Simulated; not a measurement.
## Notes on ZrGe$_{2}$

```yaml
crystal:
  lattice:
    - [3.81752, 0.00000, 0.00000]
    - [1.90876, -7.54326, 0.00000]
    - [0.00000, 0.00000, -3.78861]
  atoms:
    - { symbol: Ge, position: [0.75000, 0.50000, 0.75000] }
    - { symbol: Ge, position: [0.25000, 0.50000, 0.25000] }
    - { symbol: Zr, position: [0.10600, 0.78800, 0.75000] }
    - { symbol: Zr, position: [0.89400, 0.21200, 0.25000] }
    - { symbol: Ge, position: [0.44100, 0.11800, 0.75000] }
    - { symbol: Ge, position: [0.55900, 0.88200, 0.25000] }
```

Level: PBE, no spin polarisation; 420 eV; 8×8×8 Γ-centred mesh; fermi-dirac occupations (width 0.1 eV); the program, fixed geometry.

Electronic structure: It is a metal, with about 1.1 states/eV a cell as the mean within 0.25 eV of the Fermi level, mostly Zr d (54 %) and Ge p (31 %).
Forces: The largest is on Zr3 (and as large on other atoms): 0.20 eV/Å, components (0.00, -0.20, 0.00). It makes 75° with the line to a nearest neighbour, Ge6 at 2.78 Å.
Contacts: Ge–Ge at 2.60 Å: least valence density 0.35 e/Å³ and ELF 0.51 there. Zr–Ge at 2.78 Å: least valence density 0.29 e/Å³ and ELF 0.35 there. Both are smooth PAW fields, read partly inside the augmentation spheres.
Stress: The pressure is 2.0 GPa (compression positive), so with the atoms held at these fractions the cell would first expand.
Formation energy: -0.61 eV an atom against the elements' usual phases (free molecules for gases, crystals otherwise, with no correction for O₂ or N₂), so it is bound against them; other compounds may still compete. Relaxing would lower it.

Origin: a database entry at a rescaled volume.

Cost: the run behind this (6 atoms in its input) needed 88 s (wall time) on one thread (processor not recorded). The program was a development build.
